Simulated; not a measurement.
# What is wrong with this input? (CoO)

Someone meant to compute CoO with PBEsol, plane waves and PAW and wrote this input.

```yaml
crystal:
  lattice:
    - [-2.8497084206, 2.8497084206, 3.982126878]
    - [2.8497084206, -2.8497084206, 3.982126878]
    - [2.8497084206, 2.8497084206, -3.982126878]
  atoms:
    - { symbol: Co, position: [0.0, 0.0, 0.0], spin: 2.74 }
    - { symbol: O, position: [0.5, 0.5, 0.0], spin: 0.38 }
basis:
  ecutwfc: 420
kpoints:
  mp_grid: { grid: [6, 6, 6] }
hamiltonian:
  xc: pbesol
scf:
  occupations: { method: gaussian, width: 0.1 }
  max_iter: 98
output:
  forces: true
  stress: true
  eigenvalues: true
  populations: true
magnetization:
  spin_polarized: true
```

Command:

```bash
dft run input.yaml --threads 1 --pin off --max-ram 2560MiB --backend cpu --events-out ev --progress --plain --runs-dir out
```

From the log (HF is the Harris–Foulkes energy, dr2 the density residual in eV):

```text
k-points: 68 of 216
SCF 4 converged in 21 iterations: F = -5643.032771 eV  dr2 = 2.28e-8
SCF 5 converged in 3 iterations: F = -5643.032771 eV  dr2 = 4.14e-8
eigensolver tolerance schedule: the retry pair's looser diagonalisation over-reported the residual by 6673.92 of it (diagonalisation noise at an unbounded share of the residual, at the tolerance the schedule requests for it); recorded, not acted on — ethr = c·dr2/N_el stays at c = 1.0e-1
an SCF from an earlier converged SCF that another search, or another magnetic order, replaced, along what its orbitals showed of its open shells (or to have them read), with 12 of the crystal's symmetry operations given up (68 k-points in place of 30), reached no lower state that the run goes on to. This is no proof of a minimum
Symmetry: 2 space group operations
k-points: 112 of 216
an SCF along what the orbitals of the run's state read of its open shells (or to have them read: on a GPU, or by another smearing), with 14 of the crystal's symmetry operations given up (112 k-points in place of 30), reached no lower state that the run goes on to. This is no proof of a minimum
SCF iter   2: HF=-5643.028662 eV  Δρ=1.35e-2 (↑8.24e-3 ↓1.35e-2) dr2=3.71e-1  dr2_m=6.88e-2  M=1.907 μB ∫|m|=4.543 μB
SCF iter   3: HF=-5643.026984 eV  Δρ=3.28e-3 (↑1.93e-3 ↓3.28e-3) dr2=2.20e-2  dr2_m=3.84e-3  M=1.540 μB ∫|m|=4.510 μB
SCF iter   4: HF=-5643.031692 eV  Δρ=5.18e-4 (↑3.52e-4 ↓5.18e-4) dr2=5.24e-4  dr2_m=1.40e-4  M=1.604 μB ∫|m|=4.513 μB
an SCF along what the orbitals of the run's state read of its open shells (or to have them read: on a GPU, or by another smearing), with 12 of the crystal's symmetry operations given up (68 k-points in place of 30), reached no lower state that the run goes on to. This is no proof of a minimum
at 2 of the mixer's solves, all of them in the SCFs whose states led to this one, it left a direction of its history that read negative out of its fit and stepped the other way along it
SCF converged after 3 iterations
Stability not told: the SCF's own minimisation came to no verdict on its close; the lowest value that the minimisation read is 2.1e-2 (residual 5.1e-5): no lower mode is shown, and none is ruled out
Magnetization: 1.6140 μB (12.3070 up, 10.6930 down)
Absolute magnetization: 4.5108 μB (∫|ρ↑−ρ↓|, with the PAW one-centre terms)
Per-site moments (μB) at R_I (Å): [(2.8394, 1.6426), (-1.4385, 1.6426)]
Free energy (F): -5643.032771 eV
E sigma→0 (E₀):  -5643.013082 eV
Entropy (-TS):   -0.039378 eV (-19.689 meV/atom)
Fermi energy:    -2.251043 eV
--- Forces (eV/Å), atoms counted from 1 ---
  atom   1  Co    -0.00000000     0.00000000     0.00000000
  atom   2  O      0.00000000     0.00000000     0.00000000
--- Stress (GPa, compression-positive) ---
       -1.822892      -0.000000      -0.021975
       -0.000000      -1.552757      -0.000000
       -0.022025      -0.000000      -2.184305
  P = ⅓ Tr σ = -1.8533 GPa (-18.533 kbar)
```

Question: The run converged, but its numbers aren't those of the intended crystal and state. Why?

Answer: The fault is lattice vectors in bohr read as angstrom. Every length is 1.89 times too long, so the atoms are nearly free. The cure is the vectors in angstrom.

Mended input, as a difference (which also takes the mesh and iteration limit and starting moments of the reference run):

```diff
 crystal:
   lattice:
-    - [-2.8497084206, 2.8497084206, 3.982126878]
-    - [2.8497084206, -2.8497084206, 3.982126878]
-    - [2.8497084206, 2.8497084206, -3.982126878]
+    - [-1.5080001529, 1.5080001529, 2.1072499549]
+    - [1.5080001529, -1.5080001529, 2.1072499549]
+    - [1.5080001529, 1.5080001529, -2.1072499549]
   atoms:
-    - { symbol: Co, position: [0.0, 0.0, 0.0], spin: 2.74 }
-    - { symbol: O, position: [0.5, 0.5, 0.0], spin: 0.38 }
+    - { symbol: Co, position: [0.0, 0.0, 0.0], spin: 2.71 }
+    - { symbol: O, position: [0.5, 0.5, 0.0], spin: 0.36 }
 kpoints:
-  mp_grid: { grid: [6, 6, 6] }
+  mp_grid: { grid: [20, 20, 20] }
 scf:
-  max_iter: 98
```

With the mended input the run converges and gives a pressure of -9.11 GPa, no gap, site moments (μB) Co +2.49, O +0.34. The faulty run's energy lay 4.62 eV per atom higher. The faulty run also carried warnings: seeded moment not kept; stability check not made.

The mended run took 2.4 min on 1 thread of Intel(R) Xeon(R) Processor @ 2.50GHz (Skylake/Cascade Lake), on a shared host, peak memory 0.64 GiB.